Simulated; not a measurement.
**Al2Ru: how settings move the results**

An exercise on one series of results from a longer session: the logs are not shown, and one member is left open.

Program: an electronic-structure code. Level of theory: DFT PBE, scalar-relativistic, plane waves, PAW. These are calculated values, not measurements.

1 further run of the same task is left out (set aside as unsound or not needed).

**The starting structure**

Symmetry: Fddd, No. 70, orthorhombic system. The conventional cell has a = 4.705 Å, b = 7.980 Å, c = 8.783 Å, α = 90.00°, β = 90.00°, γ = 90.00°. Al (site symmetry 2) is surrounded by 5 Ru at 2.57 to 2.72 Å and 5 Al at 2.60 to 2.73 Å. Around Ru (site symmetry 222) lie 10 Al at 2.57 to 2.72 Å.

As a file:

```cif
data_structure
_symmetry_space_group_name_H-M 'P 1'
_symmetry_Int_Tables_number 1
_cell_length_a 5.9333
_cell_length_b 4.9819
_cell_length_c 4.6317
_cell_angle_alpha 76.123
_cell_angle_beta 54.602
_cell_angle_gamma 49.275
_cell_volume 82.44
loop_
_atom_site_label
_atom_site_type_symbol
_atom_site_fract_x
_atom_site_fract_y
_atom_site_fract_z
_atom_site_occupancy
Al1 Al 0.07906 0.42094 0.07906 1
Al2 Al 0.42094 0.07906 0.42094 1
Al3 Al 0.17094 0.82906 0.17094 1
Al4 Al 0.82906 0.17094 0.82906 1
Ru1 Ru 0.75000 0.75000 0.75000 1
Ru2 Ru 0.50000 0.50000 0.50000 1
```

Source of the structure: the Materials Project (structure only). It is taken as it stands there.

**The base run, which the others are set against**

Contents of input.yaml:

```yaml
crystal:
  lattice:
    - [0.0, 3.9898374997, 4.3915250777]
    - [2.3524746913, 0.0, 4.3915250777]
    - [2.3524746913, 3.9898374997, 0.0]
  atoms:
    - { symbol: Al, position: [0.07906103, 0.42093897, 0.07906103] }
    - { symbol: Al, position: [0.42093897, 0.07906103, 0.42093897] }
    - { symbol: Al, position: [0.17093897, 0.82906103, 0.17093897] }
    - { symbol: Al, position: [0.82906103, 0.17093897, 0.82906103] }
    - { symbol: Ru, position: [0.75, 0.75, 0.75] }
    - { symbol: Ru, position: [0.5, 0.5, 0.5] }
basis:
  ecutwfc: 420
kpoints:
  mp_grid: { grid: [10, 10, 10] }
hamiltonian:
  xc: pbe
scf:
  occupations: { method: gaussian, width: 0.01 }
output:
  forces: true
  stress: true
  eigenvalues: true
  populations: true
  write_density: true
  write_potential: true
  elf: true
  volumetric_format: npy
```

Its results, from an earlier run: -2318.5876 eV/atom at zero smearing, pressure 3.87 GPa, largest force 0.028 eV/Å, gap on the mesh 0.09 eV, in 6 SCF cycles and 21 s.

The first run:

Contents of input.yaml:

```yaml
crystal:
  lattice:
    - [0.0, 3.9898374997, 4.3915250777]
    - [2.3524746913, 0.0, 4.3915250777]
    - [2.3524746913, 3.9898374997, 0.0]
  atoms:
    - { symbol: Al, position: [0.07906103, 0.42093897, 0.07906103] }
    - { symbol: Al, position: [0.42093897, 0.07906103, 0.42093897] }
    - { symbol: Al, position: [0.17093897, 0.82906103, 0.17093897] }
    - { symbol: Al, position: [0.82906103, 0.17093897, 0.82906103] }
    - { symbol: Ru, position: [0.75, 0.75, 0.75] }
    - { symbol: Ru, position: [0.5, 0.5, 0.5] }
basis:
  ecutwfc: 420
kpoints:
  mp_grid: { grid: [1, 1, 1] }
hamiltonian:
  xc: pbe
scf:
  occupations: { method: gaussian, width: 0.01 }
output:
  forces: true
  stress: true
  eigenvalues: true
```

Launch:

```
$ dft run input.yaml --threads 1 --pin off --max-ram 2560MiB --backend cpu --events-out ev --progress --plain --runs-dir out
```

Steps of the session up to this table: K-point mesh: 1×1×1; K-point mesh: 2×2×2; K-point mesh: 4×4×4; K-point mesh: 6×6×6; K-point mesh: 8×8×8; K-point mesh: 12×12×12; K-point mesh set to 14×14×14; K-point mesh: 16×16×16.

One of the session's tables, all rows but one given; the rest of the session is left out.

```
    mesh  ΔE (meV/atom)  pressure (GPa)  largest change of a force component (eV/Å)  gap on the mesh (eV)
   1×1×1              ?               ?                                           ?                     ?
   2×2×2           13.1            4.51                                       0.003                 0.311
   4×4×4           0.05            3.87                                       0.001                 0.168
   6×6×6           0.01            3.87                                       0.000                 0.087
   8×8×8           0.01            3.87                                       0.000                 0.116
10×10×10           0.00            3.87                                       0.000                 0.092
12×12×12           0.00            3.87                                       0.000                 0.087
14×14×14           0.00            3.87                                       0.000                 0.100
16×16×16           0.00            3.87                                       0.000                 0.086
```

Q: Estimate the row for 1×1×1 from the others.

**Answer.** ΔE (meV/atom): 1088; pressure (GPa): 6.32; largest change of a force component (eV/Å): 0.535; gap on the mesh (eV): 1.138. In the column «ΔE (meV/atom)» it is the highest.

Run times: 9 of the runs behind this (PBE single point; inputs of 6 atoms) took 0.77 to 56 s of wall time each (median 8.8 s), on one thread of Intel Xeon Platinum 8259CL (Skylake/Cascade Lake) or Intel Xeon Platinum 8488C (Sapphire Rapids). The hosts were shared with other jobs. The program was a development build.
